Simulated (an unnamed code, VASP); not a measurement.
One calculation of InGaAs2, two programs

```
In Ga As
1.0
     4.14412    0.00000    0.00000
     0.00000    4.14412    0.00000
     0.00000    0.00000    5.90400
In Ga As
1 1 2
Cartesian
  0.0000 0.0000 2.9520
  2.0721 2.0721 0.0000
  2.0721 0.0000 4.5444
  0.0000 2.0721 1.3596
```

Alike in both runs: functional PBEsol; k mesh 10 × 10 × 8; occupations gaussian, width 0.1 eV; no spin polarisation.

The unnamed code relaxed the structure, and its values are those at the end. VASP's run is a single point on that final structure, the one shown.

|  | VASP | unnamed code |
| --- | --- | --- |
| version | VASP 6.6.1 | unnamed code |
| potentials or method | VASP PAW PBE potentials, release 64 (In_d, Ga_d, As) | scalar-relativistic, plane waves, PAW |
| plane-wave cutoff (eV) | 520 | 420 |
| valence electrons in the cell | 36 | 56 |

The unnamed code gave:

| Property | Result |
| --- | --- |
| gap on the k mesh at the Fermi level (eV) | none |
| pressure (GPa) | 0.0 |

**Question.** What did VASP give for the same quantities?

**Answer.** gap on the k mesh at the Fermi level (eV): none; pressure (GPa): 0.1.

A gap of «none» marks a metal or a gap that the smearing closes. The functional is the same, so the differences come from potentials, cutoffs and numerics. The two sets of potentials don't hold the same shells in valence.

Caveats: the PAW data sets were made with another functional, which shifts forces and pressure a little (VASP).

Cost of the runs:

|  | unnamed code | VASP |
| --- | --- | --- |
| wall time | 182 s | not given |
| run on | 2 threads | 1 core |
| processor | Intel Xeon at 2.5 GHz (Skylake/Cascade Lake) | Intel Xeon Platinum 8488C (Sapphire Rapids) |
| launch command | `dft run input.yaml --threads 2 --pin off --max-ram 5120MiB --backend cpu --events-out ev --progress --plain --runs-dir out` | `mpirun -np 1 vasp_std > vasp.out` |

Each run was timed once on a host shared with other jobs, which can slow it. The unnamed code's time covers its whole relaxation, of 5 steps. The unnamed code was a development build. These times show the scale of the cost.
